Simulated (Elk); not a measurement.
## Momentum density of YS (Fm-3m)

```
Y S
1.0
     0.00000    2.74365    2.74365
     2.74365    0.00000    2.74365
     2.74365    2.74365    0.00000
Y S
1 1
Direct
  0.50000 0.50000 0.50000
  0.00000 0.00000 0.00000
```

Computed, not measured; unless marked otherwise by PBEsol, all-electron APW+lo in Elk 11.2.3 with local patches, scalar-relativistic. k mesh 8×8×8, Fermi-Dirac smearing of 0.027 eV, RKmax 7.5. Cell and positions are as listed in the database, not relaxed.

The momentum density of the 17 electrons in bands (cores left out) is summed up to 8 bohr⁻¹ and integrated over planes: J(p) = ∬ ρ(p) d²p⊥, in electrons a cell per bohr⁻¹, impulse approximation, no correlation correction.

(1) What are the directional profiles (Cartesian directions)?

(2) How many electrons have |p| along the first direction under 4 bohr⁻¹?

## Answers

(1) 

| p (bohr⁻¹) | J[100] | J[110] | J[111] |
| --- | --- | --- | --- |
| 0.00 | 8.413 | 8.406 | 8.536 |
| 0.25 | 7.950 | 8.010 | 8.062 |
| 0.50 | 7.060 | 7.127 | 6.948 |
| 0.75 | 5.331 | 5.294 | 5.375 |
| 1.00 | 3.332 | 3.276 | 3.179 |
| 1.25 | 1.898 | 1.782 | 1.766 |
| 1.50 | 0.938 | 1.033 | 1.089 |
| 1.75 | 0.616 | 0.647 | 0.630 |
| 2.00 | 0.407 | 0.405 | 0.399 |
| 2.25 | 0.292 | 0.268 | 0.276 |
| 2.50 | 0.207 | 0.208 | 0.204 |
| 2.75 | 0.167 | 0.171 | 0.170 |
| 3.00 | 0.150 | 0.148 | 0.149 |
| 3.25 | 0.134 | 0.134 | 0.134 |
| 3.50 | 0.126 | 0.120 | 0.119 |
| 3.75 | 0.106 | 0.106 | 0.107 |
| 4.00 | 0.087 | 0.093 | 0.093 |

(2) Twice the area under J[100] is 16.48 (the cutoff trims the planes, and the coarse grid in p adds an error of a per cent or so) of 17; the rest lies at higher momentum, in the tails that orthogonality to the cores and any tightly bound shells give, or beyond the cutoff.

Limits of these numbers: this read-out of Elk was held against a second program or published values on a few crystals only; anisotropy of a metal carries mesh noise.

The Elk run behind this (2 atoms in its input, one SCF iteration) took 57 s on one thread of Arm Neoverse V1. Launch command: `OMP_NUM_THREADS=1 elk`. The host was shared with other jobs.
